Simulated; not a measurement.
Set up this calculation, as the native input.

* Task: density of states
* Functional: PBEsol
* Potentials or basis: all-electron LAPW, scalar-relativistic
* Cutoff: 426 eV (chosen from the basis error)
* Basis error allowed: 0.002 eV/atom
* k mesh: 10 × 10 × 5
* Occupations: fermi-dirac, width 0.05 eV
* Spin: no spin polarisation
* Hubbard terms: Cu d U = 6 eV

CuO (Tenorite):

```xyz
4
Lattice="2.3447 -1.7134 0.0000 2.3447 1.7134 0.0000 -0.8606 0.0000 5.0594" Properties=species:S:1:pos:R:3 pbc="T T T"
Cu    0.7420   -0.8457    2.5297
Cu    1.1723    0.8457    0.0000
O     1.6421    0.2841    3.8133
O     2.0724   -0.2841    1.2836
```

These files were run (other wordings do the same):

input.yaml

```yaml
crystal:
  lattice:
    - [2.34465, -1.7134, 0.0]
    - [2.34465, 1.7134, 0.0]
    - [-0.8605543552, 0.0, 5.0594363927]
  atoms:
    - { symbol: Cu, position: [0.4968, 0.0032, 0.5] }
    - { symbol: Cu, position: [0.0032, 0.4968, 0.0] }
    - { symbol: O, position: [0.4056, 0.5714, 0.7537] }
    - { symbol: O, position: [0.5714, 0.4056, 0.2537] }
kpoints:
  mp_grid: { grid: [10, 10, 5] }
scf:
  occupations: { method: fermi_dirac, width: 0.05 }
hamiltonian:
  xc: pbesol
  pseudopotentials: { kind: all_electron, lapw: { basis_error: 0.002 } }
  hubbard:
    sites: [{ species: Cu, l: d, u_eff: 6 }]
    double_counting: fll
    projectors: ortho-atomic
output:
  forces: true
  stress: true
  eigenvalues: true
  dos: { projected: false, de: 0.2, e_range: [-10, 8] }
  hubbard: {}
```

Potentials or basis: all-electron LAPW, scalar-relativistic.

Launch:

```console
$ dft run input.yaml --threads 2 --pin off --max-ram 8192MiB --backend cpu --events-out ev --progress --plain --runs-dir out
```

Results of the run:

```
Pressure               : 0.4 GPa
Largest force          : 0.807 eV/Å
Band gap on the k mesh : none (metal or under the smearing width)
```

Caveat: U is the effective U less J, on atomic orbitals that reach past the spheres; the run has no spin polarisation; U without spin polarisation on a metal has little footing.

Run time: 76 s on 2 threads of AMD EPYC 7R13 Processor (Zen 3), on a shared host, peak memory 0.88 GiB.
